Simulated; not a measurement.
**Which crystals distort when shaken?**

Calculated with a plane-wave PAW code (scalar-relativistic, PAW set soft_2), not measured. The perfect supercell of each relaxed crystal is shaken by about 0.04 Å and relaxed again at fixed cell, without symmetry. A gain in energy shows that the symmetric structure isn't a minimum at this level of theory; gains under about 1 meV an atom are noise of the supercell's mesh, and no gain tests only distortions that fit this supercell.

```csv
crystal,space group,method,atoms in the supercell,energy gained (meV/atom),largest move (Å),notes
ZnSe,216,PBE,32,0.0,0.01,–
CdTe,216,PBEsol,32,0.0,0.01,–
Si,227,PBEsol,32,0.0,0.00,–
Eu2HfTiO6,225,"PBE+U (Eu 6 eV, Ti 5 eV)",20,16.0,0.34,a
ZrO2,14,PBEsol,24,0.0,0.01,–
LaCuSeO,129,PBEsol,32,0.0,0.02,–
TiO2,141,PBEsol,30,0.0,0.00,–
LaAlH6,166,PBEsol,24,?,?,–
```

Notes: a, open f or d shells may hold a state above the lowest.

Problem. Fill in the withheld row.

Solution. energy gained (meV/atom): 2.8; largest move (Å): 0.28.

Problem. Which of them gain more than 2 meV an atom?

Solution. Eu2HfTiO6, LaAlH6.

Cost: 37 timed runs behind this needed 0.72 s to 2.1 min of wall time each (median 8 s), on 8 threads of various Arm Neoverse and Intel Xeon processors. For example: PBE cell relaxation (2 atoms), 1.9 s; PBE+U relaxation (20 atoms), 81 s. Each time covers all that its run computed. The hosts were shared, so the times are rough. The program was a development build.
